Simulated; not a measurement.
**Cd2SeS: the effect of functional**

The system is Cd2SeS.

```xyz
4
Lattice="4.2977 0.0000 0.0000 -2.1488 3.7219 0.0000 0.0000 0.0000 7.0079" Properties=species:S:1:pos:R:3 pbc="T T T"
Cd    0.0000    2.4813    0.0676
Cd    0.0000    0.0000    3.4354
Se    0.0000    2.4813    4.3851
S     0.0000    0.0000    0.8576
```

The cell comes from a database or a generator and needn't be the stable form of this composition.

Alike in all runs:

```yaml
Program: an electronic-structure code
Task: band structure
Potentials_or_basis: built-in PAW
Cutoff: "420 eV (not typed: the program's choice for these potentials)"
k_mesh: 7 × 7 × 4
Occupations: fermi-dirac, width 0.05 eV
Spin: no spin polarisation
```

**Question.** One run gave: gap on the mesh 0.41 eV; pressure -4.8 GPa; largest force 0.02 eV/Å. Which functional did it use?
A. LDA
B. PBEsol
C. PBE

**Answer.** A.

```csv
functional,gap on the mesh (eV),pressure (GPa),largest force (eV/Å)
LDA,0.41,-4.8,0.02
PBE,0.68,-0.3,0.04
PBEsol,0.56,-3.0,0.03
```

Caveats: the PAW data sets come from PBE, with cores solved anew for the run's functional, which leaves a small shift of forces and pressure (some runs).

Wall times with 4 atoms in the input: PBEsol band structure, 22 s; PBE band structure, 23 s; LDA band structure, 31 s. They ran on one thread of Intel Xeon at 2.3 GHz. The times give a sense of scale, and aren't a controlled comparison. The hosts were shared with other jobs. The program was a development build.
